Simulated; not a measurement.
NiO:

```
CELL_PARAMETERS angstrom
0.00000 2.08590 2.08590
2.08590 0.00000 2.08590
2.08590 2.08590 0.00000
ATOMIC_POSITIONS crystal
Ni 0.00000 0.00000 0.00000
O 0.50000 0.50000 0.50000
```

Base run:

```yaml
Program: an electronic-structure code
Functional: LDA
Potentials_or_basis: all-electron LAPW, scalar-relativistic
Cutoff: 378 eV (chosen from the basis error)
Basis_error_allowed: 0.001 eV/atom
k_mesh: 11 × 11 × 11
Occupations: fermi-dirac, width 0.05 eV
Spin: collinear spin, ferromagnetic start
Starting_moments: "[1.0, 0.0] μB"
```

Its results: pressure -19.8 GPa; net moment -0.30 μB per cell; site moments Ni -0.26; O -0.04 μB.

Task: After a change of settings the same cell gave: pressure 6.3 GPa; net moment 1.78 μB per cell; site moments Ni +1.48; O +0.29 μB. Which change was it?
A. functional from LDA to PBEsol
B. functional from LDA to r2SCAN
C. functional from LDA to PBE

Result: C.

PBE binds less tightly than LDA, so the same cell stands under more pressure.

Caveats: a cell with one magnetic atom can't hold antiferromagnetic order, which such compounds often take (some runs).

Wall times with 2 atoms in the input: PBEsol band structure, 15 s; PBE band structure, 16 s; r2SCAN band structure, 30 s; LDA band structure, 56 s. They ran on 2 threads of Arm Neoverse V2. Each time covers all that its run computed. The hosts were shared with other jobs. The program was a development build.
